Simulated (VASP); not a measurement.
HoSe: relaxation of cell and atoms with PBE+D2

The system is HoSe.

```xyz
2
Lattice="0.0000 2.8400 2.8400 2.8400 0.0000 2.8400 2.8400 2.8400 0.0000" Properties=species:S:1:pos:R:3 pbc="T T T"
Ho    0.0000    0.0000    0.0000
Se    2.8400    2.8400    2.8400
```

```yaml
Program: VASP 6.6.1
Task: relaxation of cell and atoms
Functional: PBE
Dispersion: D2
Potentials_or_basis: VASP PAW PBE potentials, release 64 (Ho, Se)
Cutoff: 600 eV
k_mesh: 6 × 6 × 6
Occupations: fermi-dirac, width 0.05 eV
Spin: collinear spin, ferromagnetic start
Starting_moments: "[4.0, 0.0] μB"
Further_INCAR_settings: ALGO = Normal; EDIFF = 1e-07; IBRION = 2; EDIFFG = -0.005; NSW = 40; ISIF = 3
```

The relaxed volume is 21.01 Å³/atom and the relaxed cell is a = 3.902 Å, b = 3.902 Å, c = 3.902 Å, α = 60.00°, β = 60.00°, γ = 60.00°. The space group after relaxing (to 0.05 Å) is Fm-3m (No. 225), the energy gained by relaxing is 47.0 meV/atom and the ionic steps are 10. The pressure after relaxing is 0.0 GPa and the band gap on the k mesh is none (metal or under the smearing width). The net moment is 3.37 μB per cell, the site moments are Ho +3.42; Se -0.01 μB and the valence electrons inside the program's atomic spheres are Ho 18.67; Se 4.04. The dispersion energy per atom is -1.372 eV.

The path:
| step | energy change (eV) | largest force (eV/Å) | pressure (GPa) | volume (Å³) |
| --- | --- | --- | --- | --- |
| 1 | 0.0000 | 0.0000 | -7.09 | 45.81 |
| 2 | -0.0300 | 0.0000 | 8.55 | 39.42 |
| 3 | -0.0940 | 0.0000 | -0.06 | 42.05 |
| 4 | -0.0939 | 0.0000 | 0.16 | 41.97 |
| 5 | -0.0939 | 0.0000 | -0.20 | 42.09 |
| 6 | -0.0940 | 0.0000 | 0.07 | 42.01 |
| 7 | -0.0940 | 0.0000 | -0.08 | 42.03 |
| 8 | -0.0940 | 0.0000 | -0.14 | 42.02 |
| 9 | -0.0940 | 0.0000 | -0.07 | 42.02 |
| 10 | -0.0940 | 0.0000 | 0.00 | 42.01 |

Final structure:
```xyz
2
Lattice="0.0000 2.7592 2.7592 2.7592 0.0000 2.7592 2.7592 2.7592 0.0000" Properties=species:S:1:pos:R:3 pbc="T T T"
Ho    0.0000    0.0000    0.0000
Se    2.7592    2.7592    2.7592
```

Levels at points of the mesh, in eV from the Fermi level:
Spin up:
| k point | band 13 | band 14 | band 15 | band 16 | band 17 | band 18 |
| --- | --- | --- | --- | --- | --- | --- |
| (0.00, 0.00, 0.00) | -1.69 | -1.69 | -1.69 | 0.59 | 0.59 | 0.59 |
| (0.50, 0.00, 0.00) | -2.48 | -2.48 | -2.38 | 2.87 | 3.87 | 3.92 |
| (0.50, 0.50, 0.00) | -2.47 | -2.08 | -2.08 | -1.75 | 3.03 | 3.34 |
Spin down:
| k point | band 8 | band 9 | band 10 | band 11 | band 12 | band 13 | band 14 | band 15 | band 16 | band 17 |
| --- | --- | --- | --- | --- | --- | --- | --- | --- | --- | --- |
| (0.00, 0.00, 0.00) | -2.78 | -0.70 | -0.70 | -0.70 | 0.47 | 0.70 | 0.70 | 0.70 | 0.71 | 0.71 |
| (0.50, 0.00, 0.00) | -4.59 | -0.85 | -0.85 | -0.70 | -0.03 | 0.17 | 0.17 | 0.65 | 3.08 | 4.08 |
| (0.50, 0.50, 0.00) | -3.44 | -1.74 | -0.82 | -0.63 | -0.63 | 0.13 | 0.34 | 0.34 | 0.71 | 3.38 |

Run time: 6.1 min on 1 thread of Intel(R) Xeon(R) 6975P-C (Granite Rapids), with other jobs on the host, peak memory 0.25 GiB.

Caveat: the magnetic or orbital state may not be the lowest; atom-pairwise D2, TS and ULG terms overbind metals; spin-orbit coupling is left out, which moves the levels of the heavy elements; without U or exact exchange the f levels are misplaced, which can close gaps and shift moments and volumes; pairwise dispersion overbinds metals, which lowers pressure and volume. The state reached can hang on the start; a lower one may exist.
